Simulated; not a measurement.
## Choice of functional: TiAl

```
CELL_PARAMETERS angstrom
2.83730 0.00000 0.00000
0.00000 2.83730 0.00000
0.00000 0.00000 4.05910
ATOMIC_POSITIONS crystal
Ti 0.00000 0.00000 0.00000
Al 0.50000 0.50000 0.50000
```

Atoms are numbered in the order listed.

The conventional cell has a = 2.837 Å, b = 2.837 Å, c = 4.059 Å, α = 90.00°, β = 90.00°, γ = 90.00°. Ti (atom 1) has 4 Ti at 2.84 Å and 8 Al at 2.85 Å as nearest neighbours. Al (atom 2) is surrounded by 4 Al at 2.84 Å and 8 Ti at 2.85 Å.

The cell is COD entry 1532769, as deposited and not checked against the literature; nothing was relaxed.

Spin polarisation is left out, and whether a magnetic state lies lower isn't shown here.

One fixed cell is solved with several functionals by LAPW (all electrons), scalar-relativistically. A positive pressure means that the functional wants a larger cell.

Settings: a Γ-centred 12×12×8 k mesh, Fermi–Dirac smearing of 0.05 eV, basis error target 1 meV/atom, no spin polarisation.

Question: One of the runs gave P (GPa) = -2.04, lowest level at Γ above −25 eV, from the valence-band top or, without a gap, the Fermi level (eV) = -9.55. Which setting was it?
A. LDA
B. r²SCAN
C. PBE
D. PBEsol

Answer: B. The full set:
```tsv
setting	P (GPa)	lowest level at Γ above −25 eV, from the valence-band top or, without a gap, the Fermi level (eV)
PBE	-0.76	-8.99
LDA	-7.38	-8.93
PBEsol	-3.98	-8.97
r²SCAN	-2.04	-9.55
```

Timing: 4 timed runs behind this (inputs of 2 atoms) took 16 to 26 s of wall time each, on one thread of Arm Neoverse V1 (where recorded). Launch command of the longest: `dft run input.yaml --threads 1 --pin off --max-ram 2048MiB --backend cpu --events-out ev --progress --plain --runs-dir out`. Some hosts were shared with other jobs. The program was a development build.
